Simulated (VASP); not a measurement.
Write the native input for VASP 6.6.1 that does the following.

```
Task                   : Born charges and dielectric tensor
Functional             : PBEsol
Potentials or basis    : VASP PAW PBE potentials, release 64 (Ga_d, As)
Cutoff                 : 600 eV
k mesh                 : 12 × 12 × 6
Occupations            : gaussian, width 0.02 eV
Spin                   : no spin polarisation
Further INCAR settings : ALGO = Normal; EDIFF = 1e-08; IBRION = 8; NSW = 1
```

The structure of GaAs lies in POSCAR:

```
GaAs
1.0
    3.9908800000      0.0000000000      0.0000000000
   -1.9954400000      3.4562000000      0.0000000000
    0.0000000000      0.0000000000      6.5797500000
Ga As
2 2
Direct
    0.3333300000      0.6666700000      0.0000100000
    0.6666700000      0.3333300000      0.5000100000
    0.3333300000      0.6666700000      0.3739900000
    0.6666700000      0.3333300000      0.8739900000
```

Measurements of this composition are mostly on another form, of space group No. 216.

One way to write it, as run:

INCAR

```
SYSTEM = GaAs
PREC     = Accurate       ! precision mode
ENCUT    = 600            ! plane-wave cutoff, eV
EDIFF    = 1E-8           ! SCF threshold, eV
ISMEAR   = 0              ! smearing method
SIGMA    = 0.02           ! smearing width, eV
LREAL    = .False.        ! projectors in reciprocal space
LASPH    = .True.         ! aspherical terms in the spheres
NELM     = 100            ! most SCF steps
ALGO     = Normal         ! electronic algorithm
ISIF     = 2              ! what is computed and relaxed
LWAVE    = .False.        ! write WAVECAR
LCHARG   = .False.        ! write CHGCAR
GGA      = PS             ! functional
LEPSILON = .True.         ! dielectric tensor by DFPT
IBRION   = 8              ! ionic algorithm
NSW      = 1              ! ionic steps
```

KPOINTS

```
regular mesh
0
Gamma
  12 12 6
  0 0 0
```

Potentials or basis: VASP PAW PBE potentials, release 64 (Ga_d, As).

The run is started by

```console
$ cat potpaw_PBE.64/Ga_d/POTCAR potpaw_PBE.64/As/POTCAR > POTCAR
$ mpirun -np 1 vasp_std > vasp.out
```

Results of the run:

```
Band gap on the k mesh                                  : 0.43 eV, direct
Electronic dielectric tensor (diagonal)                 : 19.47, 19.47, 16.00
Born charges (mean of the diagonal)                     : Ga +2.05; As -2.05 e
Highest phonon frequency at Γ, LO-TO splitting left out : 264 cm⁻¹
```

Caveat: the gap is small at this level, which inflates the dielectric constant.

It took 79 min on 1 thread of Intel(R) Xeon(R) 6975P-C (Granite Rapids) (shared host), peak memory 2.3 GiB.
